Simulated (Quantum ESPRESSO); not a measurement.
# Mg2Ge: zone-centre phonons under several settings

```
Ge Mg
1.0
     0.00000    3.18900    3.18900
     3.18900    0.00000    3.18900
     3.18900    3.18900    0.00000
Ge Mg
1 2
Direct
  0.00000 0.00000 0.00000
  0.75000 0.75000 0.75000
  0.25000 0.25000 0.25000
```

All runs used Quantum ESPRESSO 7.5; relaxed cell; no spin polarisation; occupations smeared at first, fixed for the response.

| level | potentials | k mesh (s: shifted) | cutoff (eV) | volume (Å³/atom) | lowest optical mode without the field (cm⁻¹) | highest optical mode without the field (cm⁻¹) | sum of the Born charges (e) |
| --- | --- | --- | --- | --- | --- | --- | --- |
| PBE | SSSP 1.3 efficiency PBE | 6 × 6 × 6s | 748 | ? | ? | ? | ? |
| PBE | SG15 PBE 1.2 | 4 × 4 × 4s | 952 | 22.02 | 210 | 251 | -0.28 |

Problem. What stands in the row left open?

Solution. Volume 22.00 Å³/atom; lowest optical mode without the field 209 cm⁻¹; highest optical mode without the field 249 cm⁻¹; sum of the Born charges -0.03 e.

For the row left open. Caveat: the mesh is thin for the dielectric tensor, Born charges and intensities, which usually come out too large.

The runs don't all hold the same shells in valence.

Time and hardware: of two timed runs behind this (PBE phonon), the shorter took 17 min of wall time and the longer 22 min, on one thread of Arm Neoverse V1. The hosts were shared with other jobs.
